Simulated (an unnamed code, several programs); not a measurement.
Rb2MgF4 (I4/mmm) from a database of computed structures, relaxed with r2SCAN in the unnamed code (plane waves, PAW): space group I4/mmm (No. 139), tetragonal; conventional cell a = 4.052 Å, c = 13.788 Å, 16.17 Å³ an atom. Around Rb lie 9 F at 2.85–2.88 Å; around Mg lie 6 F at 1.99–2.03 Å; around F lie 2 Mg at 2.03 Å and 4 Rb at 2.88 Å; around F lie 1 Mg at 1.99 Å and 5 Rb at 2.85–2.87 Å. The cell was then scaled with its shape and fractional coordinates held, which makes it stiffer than a relaxed compression. Spin-unpolarised throughout; all numbers are computed.

```tsv
V (Å³/atom)	E (meV/atom)
15.199	11.67
15.685	2.80
16.170	0.00
17.140	9.01
```

**Question.** Pass a cubic E = c₀ + c₁u + c₂u² + c₃u³, with u = V − 16.049 Å³, through these points.

**Answer.** c₀ = 0.18, c₁ = -2.860, c₂ = 11.443, c₃ = -1.2873 (meV and Å³).

**Question.** Where is the minimum, and what bulk modulus follows?

**Answer.** dE/du = 0 at u = +0.128, so V₀ = 16.18 Å³. B = V₀ d²E/dV² = 16.18 × (2c₂ + 6c₃u) = 16.18 × 21.901 = 354 meV/Å³, and 1 meV/Å³ is 0.16022 GPa: 57 GPa. A third-order Birch-Murnaghan fit to all five points gives 16.18 Å³ and 56 GPa.

**Question.** Predict the energy and the pressure at the withheld volume, 16.655 Å³.

**Answer.** With u = +0.606: E ≈ 2.36 meV and P = −dE/dV ≈ -1.54 GPa. The run gives 2.34 meV and, from its stress, -1.53 GPa.

Cost: 5 of the runs behind this (r2SCAN single point; inputs of 7 atoms) took 15 to 17 s of wall time each (median 16 s), on 2 threads of Arm Neoverse V2. Launch command: `dft run input.yaml --threads 2 --pin off --max-ram 3686MiB --backend cpu --events-out ev --progress --plain --runs-dir out`. The hosts were shared, and the unnamed code was a development build.
